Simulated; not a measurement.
## YRh under pressure: fit and missing row

YRh, Pm-3m, a = 3.383 Å. The structure is a COD entry; whether it is the stable form wasn't checked. The program: PBEsol, PAW, 420 eV, Γ-centred 12×12×12 mesh on 2 atoms, Gaussian smearing 0.10 eV; no spin polarisation. Cell and atoms are relaxed at each pressure, and no other structure is tried, so the rows at high pressure may lie past a change of phase.

```tsv
V (Å³/atom)	P (GPa)
13.595	90.03
15.140	50.00
16.674	24.99
?	12.00
18.771	4.06
19.211	1.00
19.365	0.01
19.530	-1.00
```

**Question.** Take V0 = 19.365 Å³/atom, count pressures from its P0 = 0.01 GPa, fit the third-order Birch–Murnaghan form to the other rows, and predict the missing volume.

**Answer.** With the Eulerian strain f = ½[(V0/V)^(2/3) − 1] and y = (P − P0)/[3f(1 + 2f)^(5/2)], the form is the line y = B0 + 1.5 B0 (B0′ − 4) f. Rows (f, y): 0.13299, 125.1; 0.08916, 124.0; 0.05244, 123.7; 0.01049, 122.2; 0.00267, 122.0; -0.00282, 121.1. Means f = 0.04749, y = 123.02; Σ(Δf)² = 0.01498, ΣΔfΔy = 0.3947; the slope is their ratio. y = 121.8 + 26.35 f GPa, so B0 = 121.8 GPa and B0′ = 4 + 2 × (26.35)/(3 × 121.8) = 4.14. P = 12.00 GPa is met at f = 0.02841 (y = 122.55), so V = V0 (1 + 2f)^(−3/2) = 17.825 Å³/atom. The run gave 17.832 Å³/atom, so the fit is 0.007 Å³/atom too low, within twice the rms miss on the fitted rows (0.004 Å³/atom).

The mesh isn't the same in all rows (12×12×12, 14×14×14).

Run times: 8 of the runs behind this (inputs of 2 atoms) took 7.5 to 22 s of wall time each (median 15 s), on 1 to 2 threads of Arm Neoverse V1 or Intel Xeon Platinum 8488C (Sapphire Rapids). Of these: PBEsol cell relaxation, 9.6 s on 2 threads. Launch command of the longest: `dft run input.yaml --threads 1 --pin off --max-ram 2560MiB --backend cpu --events-out ev --progress --plain --runs-dir out`. The hosts were shared, and the program was a development build.
